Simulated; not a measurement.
# NaBH4, one structure, two calculations

Cell: a computed structure from the Materials Project (it need not be an observed phase), atoms as given.

Space group Pnma (No. 62); a = 8.1502, b = 4.4011, c = 6.0365 Å.

```csv
site,Wyckoff,site symmetry,x,y,z
Na,4c,.m.,0.6402,0.2500,0.2682
B,4c,.m.,0.1058,0.2500,0.7301
H9,4c,.m.,0.9804,0.2500,0.6187
H13,4c,.m.,0.2268,0.2500,0.6098
H17,8d,1,0.8901,0.9763,0.1510
```

One atom of each set is listed.

First run. Computed with an electronic-structure code: DFT, PBE, plane waves and PAW, scalar-relativistic, 420 eV cutoff, Γ-centred 4×6×5 k-points, Fermi–Dirac smearing 0.02 eV.

```csv
site,V_zz (10²¹ V/m²),η
Na,0.17,0.15
B,-0.15,0.45
H9,1.77,0.01
H13,1.76,0.02
H17,1.73,0.02
```

Second run. The same atoms and settings, except that the functional is r2SCAN and the cutoff is 500 eV.

Problem. Given the first result, estimate the second.

Solution. 

| site | V_zz | η | change of V_zz |
| --- | --- | --- | --- |
| Na | 0.18 | 0.28 | +0.01 |
| B | -0.14 | 0.42 | +0.01 |
| H9 | 1.77 | 0.01 | 0.00 |
| H13 | 1.75 | 0.02 | -0.01 |
| H17 | 1.73 | 0.01 | 0.00 |

No V_zz moves by more than 0.02.

The lattice is static: at room temperature BH₄ may turn and average the couplings of its hydrogen.

Timing: of two timed runs behind this (inputs of 24 atoms), the shorter needed 20 s of wall time and the longer 43 s, on one thread of Intel Xeon Platinum 8375C (Ice Lake). Launch command: `dft run input.yaml --threads 1 --pin off --max-ram 2560MiB --backend cpu --events-out ev --progress --plain --runs-dir out`. The hosts were shared, and the program was a development build.
